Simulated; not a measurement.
# Stress against strain in CaF$_{2}$

```
CELL_PARAMETERS angstrom
0.00000 2.73125 2.73125
2.73125 0.00000 2.73125
2.73125 2.73125 0.00000
ATOMIC_POSITIONS crystal
Ca 0.00000 0.00000 0.00000
F 0.25000 0.25000 0.25000
F 0.75000 0.75000 0.75000
```

Atoms are numbered in the order listed.

The geometry is COD entry 5000222, unchecked; take it as a test cell.

Level of theory: DFT, LDA, all-electron LAPW, scalar-relativistic.

Numerical set-up: a Γ-centred 10×10×10 k mesh, Fermi–Dirac smearing of 0.03 eV, basis error target 0.5 meV/atom, no spin polarisation.

The strain is applied along the Cartesian axes of the cell as listed (the other components stay zero). Fractional coordinates are held (clamped ions).

σ is the change of stress from the unstrained cell, whose pressure is -6.46 GPa (positive in compression); in σ tension is positive, so slopes are stress–strain coefficients at that pressure.

Only quantities that a quadratic follows smoothly over the whole series are listed; rougher ones are left out.

| εzz | σzz (GPa) | σxx (GPa) |
| --- | --- | --- |
| -0.0200 | -3.10 | -0.70 |
| 0.0000 | 0.00 | 0.00 |
| 0.0100 | 1.45 | 0.30 |
| 0.0200 | 2.84 | 0.57 |

**Question.** Fit the series and read off the stiffness at zero strain.

**Answer.** Least-squares fits y = p0 + p1 x + p2 x² to the rows give σzz (GPa): p1 = 148, p2 = -320; σxx (GPa): p1 = 31.7, p2 = -160. So C11 = 148 GPa and C12 = 32 GPa, which gives B = (C11 + 2 C12)/3 = 71 GPa.

**Question.** One run, at εzz = -0.0100, is withheld. Predict its row.

**Answer.** The fits give -1.52, -0.33; the run gave -1.52, -0.33.

Cost: 5 timed runs behind this (inputs of 3 atoms) took 19 to 31 s of wall time each (median 29 s), on one thread of Arm Neoverse V1 or Arm Neoverse V2. Launch command: `dft run input.yaml --threads 1 --pin off --max-ram 4096MiB --backend cpu --events-out ev --progress --plain --runs-dir out`. The hosts were shared, and the program was a development build.
